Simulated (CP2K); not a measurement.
## Si2Ni under changes of volume

One of the cells (13.166 Å³/atom); the others are scaled copies at fixed shape and fractional positions:

```
CELL_PARAMETERS angstrom
3.82262 0.00000 0.00000
1.91131 3.31049 0.00000
1.91131 1.10350 3.12116
ATOMIC_POSITIONS crystal
Ni 0.00000 0.00000 0.00000
Si 0.75000 0.75000 0.75000
Si 0.25000 0.25000 0.25000
```

```yaml
Program: CP2K 2026.2
Functional: PBEsol
Potentials_or_basis: GTH_POTENTIALS Ni GTH-PBE-q18; POTENTIAL_UZH Si GTH-PBE-q4; TZVP-MOLOPT-SR-GTH, TZVP-MOLOPT-PBE-GTH basis
Density_cutoff: 8163 eV
k_mesh: 9 × 9 × 9
Occupations: fermi-dirac, width 0.05 eV
Spin: collinear spin, ferromagnetic start
Starting_moments: "[1.0, 0.0, 0.0] μB"
```

```csv
volume (Å³/atom),energy over the lowest point (meV/atom),pressure (GPa)
12.376,27.57,11.2
12.639,?,?
12.902,3.45,3.7
13.166,0.00,0.4
13.429,1.62,-2.5
13.692,7.90,-5.2
13.956,18.43,-7.7
```

Question: What does the run at 12.639 Å³/atom give?

Answer: Energy over the lowest point 12.46 meV/atom; pressure 7.2 GPa.

Worked out: A Birch-Murnaghan fit of order 3 (a polynomial in V^(-2/3)) to the other rows has its minimum at 13.21 Å³/atom with B0 = V·E''(V) = 153 GPa and B' = 3.6. It gives 12.46 meV/atom at 12.639 Å³/atom, against the run's 12.46, and -dE/dV = 7.3 GPa, against 7.2.

Energies are extrapolated to zero smearing.

Caveats: the potentials were made for another functional, which shifts forces and pressure; the basis of atomic orbitals isn't converged, which shifts pressures, moduli and gaps.

Run times: 7 timed runs behind this (PBEsol single point; inputs of 3 atoms) took 2.1 to 3.2 min of wall time each (median 2.3 min), on one thread of Arm Neoverse V1. Launch command: `OMP_NUM_THREADS=1 cp2k.psmp -i si2ni_eos.inp -o si2ni_eos.out`. The hosts were shared, so the times are rough.
